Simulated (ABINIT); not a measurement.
Write the native input for ABINIT 10.8.3 (patched build) that does the following.

```yaml
Task: single point
Functional: PBE
Potentials_or_basis: PseudoDojo NC SR PBE v0.4.1 standard
Cutoff: 1252 eV
k_mesh: 8 × 8 × 8
Occupations: fermi-dirac, width 0.05 eV
Spin: no spin polarisation
```

The system is LuN.

```xyz
2
Lattice="0.0000 2.3830 2.3830 2.3830 0.0000 2.3830 2.3830 2.3830 0.0000" Properties=species:S:1:pos:R:3 pbc="T T T"
Lu    0.0000    0.0000    0.0000
N     2.3830    2.3830    2.3830
```

These files were run (other wordings do the same):

run.abi

```
# Pseudopotentials
pp_dirpath "./"
pseudos "Lu.upf, N.upf"

# Structure
acell 3.3700709191 3.3700709191 3.3700709191 Angstrom
rprim
     0.0000000000     0.7071067812     0.7071067812
     0.7071067812     0.0000000000     0.7071067812
     0.7071067812     0.7071067812     0.0000000000
ntypat 2
znucl 71 7
natom 2
typat 1 2
xred
     0.0000000000     0.0000000000     0.0000000000
     0.5000000000     0.5000000000     0.5000000000

# Plane-wave basis
ecut 46.0

# k points
kptopt 1
ngkpt 8 8 8
nshiftk 1
shiftk 0.0 0.0 0.0

# Exchange and correlation
ixc 11

# Bands and occupations
nband 19
occopt 3
tsmear 0.05 eV

# SCF cycle
nstep 100
tolvrs 1.0e-10

# Output
iomode 3
prtwf 0
prtden 0
prteig 0
prtebands 0
enunit 2
```

Potentials or basis: PseudoDojo NC SR PBE v0.4.1 standard.

Launch:

```console
$ mpirun --bind-to none -np 4 abinit run.abi > log 2>&1
```

It gave:

| Item | Value |
| --- | --- |
| Band gap on the k mesh | none (metal or under the smearing width) |
| Valence electrons inside the program's atomic spheres | Lu 21.55; N 5.10 |

Wall time 24 s on 4 MPI ranks on Arm Neoverse V2, on a shared host, peak memory 0.28 GiB a rank.
